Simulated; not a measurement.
Runs of the program on Cd2SeS. Symmetry: P3m1, No. 156, trigonal system. The conventional cell has a = 4.298 Å, b = 4.298 Å, c = 7.008 Å, α = 90.00°, β = 90.00°, γ = 120.00°. Around Cd (site symmetry 3m) lie 3 S at 2.60 Å and 1 Se at 2.69 Å. Around Cd (site symmetry 3m) lie 1 S at 2.58 Å and 3 Se at 2.66 Å. Around Se (site symmetry 3m) lie 4 Cd at 2.66 to 2.69 Å. S (site symmetry 3m) is surrounded by 4 Cd at 2.58 to 2.60 Å. The cell comes from a database or a generator and needn't be the stable form of this composition.

```csv
task,level,potentials or basis,k mesh,cutoff (eV),smearing,basis error allowed,mesh quality,gap on the mesh (eV),pressure (GPa),largest force (eV/Å)
band structure,LDA,"all-electron LAPW, scalar-relativistic",7 × 7 × 4,246,fermi-dirac 0.05 eV,0.002 eV/atom,not flagged,0.41,(c),(a)
single point,PBEsol,"all-electron LAPW, scalar-relativistic",4 × 4 × 2,246,fermi-dirac 0.03 eV,0.002 eV/atom,coarse,0.55,-2.9,0.04
dielectric tensor,PBEsol,all-electron PAW datasets made for the crystal,7 × 7 × 4,270,fixed,-,not flagged,0.56,-,-
single point,PBEsol,"all-electron LAPW, scalar-relativistic",7 × 7 × 4,267,fermi-dirac 0.05 eV,0.001 eV/atom,not flagged,0.56,-2.9,0.03
band structure,PBEsol,all-electron PAW datasets made for the crystal,7 × 7 × 4,240,fermi-dirac 0.05 eV,-,not flagged,0.56,-2.9,0.03
band structure,PBEsol,"all-electron LAPW, scalar-relativistic",7 × 7 × 4,246,fermi-dirac 0.05 eV,0.002 eV/atom,not flagged,0.56,-2.9,0.03
band structure,PBEsol,"all-electron LAPW, non-relativistic",7 × 7 × 4,246,fermi-dirac 0.05 eV,0.002 eV/atom,not flagged,1.15,(b),0.05
band structure,PBEsol,"all-electron LAPW, inner shells corrected to Dirac's equation",7 × 7 × 4,246,fermi-dirac 0.05 eV,0.002 eV/atom,not flagged,0.56,-2.9,0.03
phonons,PBEsol,"all-electron LAPW, scalar-relativistic",7 × 7 × 4,266,fermi-dirac 0.05 eV,0.002 eV/atom,not flagged,0.56,-,0.03
```

Alike in all rows: no spin polarisation; cell as given.

Q: Fill in the values left out.

A: (a) 0.02; (b) -1.3; (c) -4.8.

Caveats: some runs use coarse meshes; an odd mesh through Γ misses points on the zone boundary, where band edges often lie (some runs); the gap is small at this level, which inflates the dielectric constant (some runs); relativity is left out, which matters for the heavier elements (some runs).

A k mesh can miss the band edges, and the runs leave out spin-orbit coupling on Cd, Se.

Not every run made on this cell is shown here.

Timing: 9 timed runs behind this took 9.9 s to 7 min of wall time each (median 42 s), on 2 threads of Arm Neoverse V2. Among them: PBEsol single point (2 runs, 4 atoms), 9.9 to 39 s each; PBEsol band structure (4 runs, 4 atoms), 22 to 46 s each; LDA band structure (4 atoms), 42 s; PBEsol phonon run, 7 min. Launch command: `dft run input.yaml --threads 2 --pin off --max-ram 8192MiB --backend cpu --events-out ev --progress --plain --runs-dir out`. This isn't a like-for-like benchmark. The hosts were shared with other jobs. The program was a development build.
